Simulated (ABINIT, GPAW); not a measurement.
This is a calculation of TaF3 for ABINIT 10.8.3 (patched build). 

run.abi

```
pp_dirpath "./"
pseudos "Ta.GGA_PBE-JTH.xml, F.GGA_PBE-JTH.xml"

structure "poscar:POSCAR"
natom 4

ecut 23.0
pawecutdg 45.0

kptopt 1
ngkpt 7 7 7
nshiftk 1
shiftk 0.0 0.0 0.0

ixc 11

nband 21
occopt 3
tsmear 0.00183747

nstep 100
tolvrs 1.0e-9

iomode 3
prtwf 0
prtden 0
prteig 0
prtebands 0
enunit 2
```

Contents of POSCAR:

```
TaF3
1.0
    3.9012000000      0.0000000000      0.0000000000
    0.0000000000      3.9012000000      0.0000000000
    0.0000000000      0.0000000000      3.9012000000
Ta F
1 3
Direct
    0.0000000000      0.0000000000      0.0000000000  Ta
    0.0000000000      0.0000000000      0.5000000000  F
    0.0000000000      0.5000000000      0.0000000000  F
    0.5000000000      0.0000000000      0.0000000000  F
```

Potentials or basis: JTH PAW PBE v2.0.

The run is started by

```sh
$ abinit run.abi > log 2>&1
```

Set up the same calculation for GPAW 26.7.0 (ASE script). Potentials or basis there: GPAW PAW data sets (gpaw-data 1.2.1), cutoff 800 eV.

As run (cutoffs and basis follow the program's own potentials, and thresholds, step limits or extra output files can differ):

run.py

```python
from ase import Atoms
from ase.dft.bandgap import bandgap
from ase.io import write
from ase.units import Bohr, GPa
from gpaw import GPAW, PW
from gpaw.elf import elf_from_dft_calculation

atoms = Atoms(['Ta', 'F', 'F', 'F'],
              cell=[[3.9012, 0.0, 0.0],
                    [0.0, 3.9012, 0.0],
                    [0.0, 0.0, 3.9012]],
              scaled_positions=[[0.0, 0.0, 0.0],
                                [0.0, 0.0, 0.5],
                                [0.0, 0.5, 0.0],
                                [0.5, 0.0, 0.0]],
              pbc=True)

calc = GPAW(mode=PW(800),
            xc='PBE',
            kpts={'size': (7, 7, 7), 'gamma': True},
            occupations={'name': 'fermi-dirac', 'width': 0.05},
            nbands=31,
            convergence={'density': 1e-05, 'energy': 1e-05},
            maxiter=150,
            txt='gpaw.txt')
atoms.calc = calc
energy = atoms.get_potential_energy()
forces = atoms.get_forces()
stress = atoms.get_stress()
calc.write('gs.gpw')
write('result.traj', atoms)
print(f'Energy: {energy:.6f} eV')
print('Forces (eV/A):')
print(forces.round(4))
print('Stress (GPa):', (stress / GPa).round(3))
print('Fermi level:', round(calc.get_fermi_level(), 4), 'eV')
print(f'Gap: {bandgap(calc)[0]:.4f} eV, direct: {bandgap(calc, direct=True)[0]:.4f} eV')

# fields on the real-space grid
write('density.cube', atoms, data=calc.get_pseudo_density() * Bohr**3)
write('potential.cube', atoms, data=calc.get_electrostatic_potential())
write('elf.cube', atoms, data=elf_from_dft_calculation(calc).data)
```

Potentials or basis: GPAW PAW data sets (gpaw-data 1.2.1), pw.

Launch:

```sh
$ OMP_NUM_THREADS=1 python run.py
```

Both were run:

|  | ABINIT | GPAW |
| --- | --- | --- |
| Pressure | 25.1 GPa | 24.8 GPa |

The cell lies far from this level's equilibrium.

Pressure is positive in compression.

Wall-clock times with 4 atoms in the input: PBE single point in GPAW, 36 s on one thread of Arm Neoverse V1. Time covers all that its run computed. The hosts were shared with other jobs, which can slow a run.
